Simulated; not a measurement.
## Sensitivity of the gradients in AlH3O3 to the input

Cell: a Materials Project structure (computed, not necessarily an observed phase), taken as it stands.

Space group P-1 (No. 2); a = 5.0629, b = 5.1467, c = 5.5966 Å, α = 64.62°, β = 64.61°, γ = 61.44°.

```csv
site,Wyckoff,site symmetry,x,y,z
Al,2i,1,0.3252,0.3331,0.0067
H3,2i,1,0.4975,0.8462,0.4053
H5,2i,1,0.1527,0.6253,0.3668
H7,2i,1,0.8930,0.1361,0.2286
O9,2i,1,0.5659,0.9362,0.2075
O11,2i,1,0.3123,0.5543,0.2093
O13,2i,1,0.9198,0.3138,0.2232
```

One atom of each set is listed.

Reference run. Method: Kohn–Sham DFT, PBE, plane waves and PAW (field gradients read without the response of the frozen cores, which leaves them typically 4 to 6 % off), scalar-relativistic, 420 eV cutoff, Γ-centred 5×5×4 k-points, Fermi–Dirac smearing 0.02 eV.

(1) The input is changed as follows: `magnetization`: not typed → {spin_polarized: true}; `kpoints.mp_grid.grid`: [5, 5, 4] → [2, 2, 1]; `scf.occupations.width`: 0.02 → 0.3. What happens to V_zz (10²¹ V/m²) and η?

Results:

(1) 

```tsv
site	V_zz reference	η reference	V_zz changed	η changed
Al	0.30	0.50	-0.26	1.00
H3	4.15	0.05	4.14	0.05
H5	4.10	0.06	4.10	0.06
H7	4.10	0.03	4.10	0.03
O9	12.45	0.49	12.14	0.55
O11	13.63	0.55	13.53	0.55
O13	12.09	0.33	12.32	0.40
```

The largest change of V_zz along a kept axis is on O9, from 12.45 to 12.14. In per cent, |V_zz| changes by 0 on H, -2 to +2 on O (all sites that start above 0.5). On Al the largest principal value lies along another axis in the second run, so the two V_zz can't be compared directly. SCF iterations: 7 and 16. New warnings: seeded moment not kept. In the changed run the k-mesh is coarser than the standard one, so its values aren't converged ones.

On the reference run: The largest force is 0.7 eV/Å, so the atoms aren't at the calculated equilibrium and relaxing them would move these values.

Cost: two timed runs behind this (inputs of 14 atoms) needed 4.3 s of wall time each, on one thread of AMD EPYC 9R45 (Zen 5). Launch command: `dft run input.yaml --threads 1 --pin off --max-ram 3072MiB --backend cpu --events-out ev --progress --plain --runs-dir out`. The hosts were shared with other jobs. The program was a development build.
